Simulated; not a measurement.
## CaSi$_{2}$: do energies and stresses tell the same story?

Theory: DFT PBE, scalar-relativistic, plane waves, PAW.

Settings: cutoff 420 eV, Γ-centred mesh 12×12×12 on the computed 3-atom cell, Gaussian smearing of 0.10 eV; no spin polarisation.

Relaxed cell: R-3m, a = 3.845 Å, b = 3.845 Å, c = 15.840 Å, α = 90.00°, β = 90.00°, γ = 120.00°, 3 atoms in the primitive cell. Whether it is the stable form of this composition wasn't checked.

Energies at zero smearing and pressures from the stress tensor, at volumes with shape and atoms relaxed:
```
V (Å³/atom) E − E(first) (meV/atom) P (GPa)
     19.829                     0.00    10.16
     20.505                   -36.05     7.00
     21.181                   -59.75     4.29
     21.857                   -72.83     1.97
     22.533                   -76.80    -0.03
     23.209                   -72.94    -1.75
     23.885                   -62.35    -3.23
     24.787                   -39.42    -4.87
```

**Question.** Check P = −dE/dV between neighbouring volumes, and get the bulk modulus from the pressures alone.

**Answer.** With 1 eV/Å³ = 160.2 GPa:
| middle V (Å³/atom) | −ΔE/ΔV (GPa) | mean P (GPa) |
| --- | --- | --- |
| 20.167 | 8.544 | 8.579 |
| 20.843 | 5.617 | 5.648 |
| 21.519 | 3.101 | 3.129 |
| 22.195 | 0.940 | 0.966 |
| 22.871 | -0.916 | -0.893 |
| 23.547 | -2.509 | -2.489 |
| 24.336 | -4.076 | -4.047 |

The two differ by 0.03 GPa at most. The mean of two end pressures misses the average over a step by about ΔV² P″/12, up to 0.04 GPa here; with that taken off 0.00 GPa remains. Around V = 22.533 Å³/atom, the two neighbours give B = −V ΔP/ΔV = 22.533 × 3.72 / 1.352 = 62.0 GPa, against B0 = 61.8 GPa from the Birch–Murnaghan fit of the energies.

Wall time of the runs with 3 atoms in the input, where recorded: PBE fixed-volume relaxation (7 runs), 36 to 45 s each; PBE cell relaxation, 45 s; PBE single point, 66 s. They ran on one thread of Arm Neoverse V1. Launch command: `dft run input.yaml --threads 1 --pin off --max-ram 2560MiB --backend cpu --events-out ev --progress --plain --runs-dir out`. This isn't a like-for-like benchmark. The hosts were shared, and the program was a development build.
